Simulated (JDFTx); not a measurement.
## SiRu: single point with PBEsol

Crystal: SiRu.

```
CELL_PARAMETERS angstrom
2.91612 0.00000 0.00000
0.00000 2.91612 0.00000
0.00000 0.00000 2.91612
ATOMIC_POSITIONS crystal
Ru 0.00000 0.00000 0.00000
Si 0.50000 0.50000 0.50000
```

The cell comes from a database or a generator and needn't be the stable form of this composition.

```json
{
  "Program": "JDFTx 1.7.0 (patched build)",
  "Task": "single point",
  "Functional": "PBEsol",
  "Potentials or basis": "PseudoDojo-SR-PBEsol-0.4.1-standard with smoothed tails",
  "Cutoff": "1143 eV",
  "Density cutoff": "9143 eV",
  "k mesh": "9 × 9 × 9",
  "Occupations": "fermi-dirac, width 0.05 eV",
  "Spin": "no spin polarisation"
}
```

- Pressure: -1.3 GPa
- Band gap on the k mesh: none (metal or under the smearing width)

Levels at points of the mesh, in eV from the Fermi level:
| k point | band 6 | band 7 | band 8 | band 9 | band 10 | band 11 | band 12 |
| --- | --- | --- | --- | --- | --- | --- | --- |
| (0.00, 0.00, 0.00) | -5.23 | -5.23 | -0.95 | -0.95 | -0.95 | 2.61 | 2.61 |

Wall time 58 s on 1 thread of Arm Neoverse V1, on a shared host, peak memory 0.1 GiB.
